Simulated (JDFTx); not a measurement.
Crystal: ScF3.

```
Sc F
1.0
     4.01245    0.00000    0.00000
     0.00000    4.01245    0.00000
     0.00000    0.00000    4.01245
Sc F
1 3
Direct
  0.00000 0.00000 0.00000
  0.00000 0.00000 0.50000
  0.00000 0.50000 0.00000
  0.50000 0.00000 0.00000
```

| Quantity | Value |
| --- | --- |
| Program | JDFTx 1.7.0 (patched build) |
| Task | single point |
| Functional | PBEsol |
| Potentials or basis | PseudoDojo-SR-PBEsol-0.4.1-standard with smoothed tails |
| Cutoff | 1143 eV |
| Density cutoff | 9143 eV |
| k mesh | 7 × 7 × 7 |
| Occupations | fermi-dirac, width 0.05 eV |
| Spin | no spin polarisation |

On this cell: pressure 0.3 GPa; largest force zero by symmetry; band gap on the k mesh 6.35 eV, indirect (least direct gap 6.86 eV).

The same run follows on a disturbed copy (atoms moved at random, drawn with an rms of 0.05 Å):

```
Sc F
1.0
     4.01245    0.00000    0.00000
     0.00000    4.01245    0.00000
     0.00000    0.00000    4.01245
Sc F
1 3
Direct
  0.99737 0.99597 0.00862
  0.00060 0.00148 0.51843
  0.01268 0.51267 0.00044
  0.49794 0.00562 0.99442
```

What changes?

The energy moves by +10.7 meV/atom; pressure 0.7 GPa; largest force 0.703 eV/Å; band gap on the k mesh 6.37 eV, indirect (least direct gap 6.88 eV).

Forces in eV/Å, atoms in the order of the input:
```
Sc   0.032  0.577  0.304
F   -0.039  0.064 -0.606
F   -0.090 -0.684  0.135
F    0.098  0.043  0.167
```

Stress tensor (GPa, compression positive):
```
 0.31 -0.05  0.01
-0.05  1.18 -0.03
 0.01 -0.03  0.65
```

Caveats: an odd mesh through Γ misses points on the zone boundary, where band edges often lie.

Run times: of two timed runs behind this (PBEsol single point; inputs of 4 atoms), the shorter needed 88 s of wall time and the longer 12 min, on one thread of Intel Xeon Platinum 8488C (Sapphire Rapids). Launch command: `jdftx -c 1 -i ScF3.in -o ScF3.out`. The hosts were shared with other jobs, which can slow a run.
